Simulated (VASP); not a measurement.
# Ta2H: single point with PBE

Ta2H:

```
Ta H
1.0
     1.71272   -2.38616    0.00017
     1.71259    2.38608   -0.00004
     0.00022   -0.00020    4.79551
Ta H
2 1
Direct
  0.00005 0.50002 0.26440
  0.50003 0.00002 0.73560
  0.99993 0.99996 0.99999
```

The cell comes from a database or a generator and needn't be the stable form of this composition.

The cell isn't the ideal one: all atoms moved at random, sigma 0.1 Å a component, cell strained at random, sigma 0.01; relaxed back.

* Program: VASP 6.6.1
* Task: single point
* Functional: PBE
* Potentials or basis: VASP PAW PBE potentials, release 64 (Ta_pv, H)
* Cutoff: 520 eV
* k mesh: 12 × 12 × 8
* Occupations: gaussian, width 0.15 eV
* Spin: no spin polarisation

- Pressure: 0.1 GPa
- Largest force: 0.016 eV/Å
- Band gap on the k mesh: none (metal or under the smearing width)

Forces on the atoms (eV/Å):
```
Ta   0.000  0.000  0.016
Ta   0.000  0.000 -0.016
H    0.000  0.000  0.000
```

Levels at points of the mesh, in eV from the Fermi level:
| k point | band 9 | band 10 | band 11 | band 12 | band 13 | band 14 | band 15 | band 16 |
| --- | --- | --- | --- | --- | --- | --- | --- | --- |
| (0.00, 0.00, 0.00) | -3.04 | -0.65 | 0.28 | 0.31 | 0.76 | 3.07 | 3.44 | 3.60 |
| (0.50, 0.00, 0.00) | -2.61 | -1.71 | -0.81 | -0.78 | 2.76 | 2.92 | 4.01 | 4.06 |
| (0.00, 0.50, 0.00) | -2.61 | -1.71 | -0.81 | -0.78 | 2.76 | 2.92 | 4.01 | 4.06 |
| (0.50, 0.50, 0.00) | -3.72 | -2.24 | -0.16 | 3.32 | 3.76 | 5.85 | 5.86 | 5.92 |
| (0.00, 0.00, 0.50) | -2.14 | -1.10 | -0.72 | 0.35 | 2.29 | 2.91 | 2.98 | 3.16 |
| (0.50, 0.00, 0.50) | -1.74 | -1.62 | -0.53 | 0.87 | 3.03 | 3.12 | 4.17 | 4.17 |
| (0.00, 0.50, 0.50) | -1.74 | -1.62 | -0.53 | 0.87 | 3.03 | 3.12 | 4.17 | 4.17 |
| (0.50, 0.50, 0.50) | -2.93 | -2.03 | 0.32 | 0.35 | 0.75 | 1.54 | 5.90 | 6.29 |

Wall time 2.1 min on 1 thread of Intel(R) Xeon(R) 6975P-C (Granite Rapids), on a shared host, peak memory 0.46 GiB.

Spin-orbit coupling is left out, which matters for the levels of Ta.
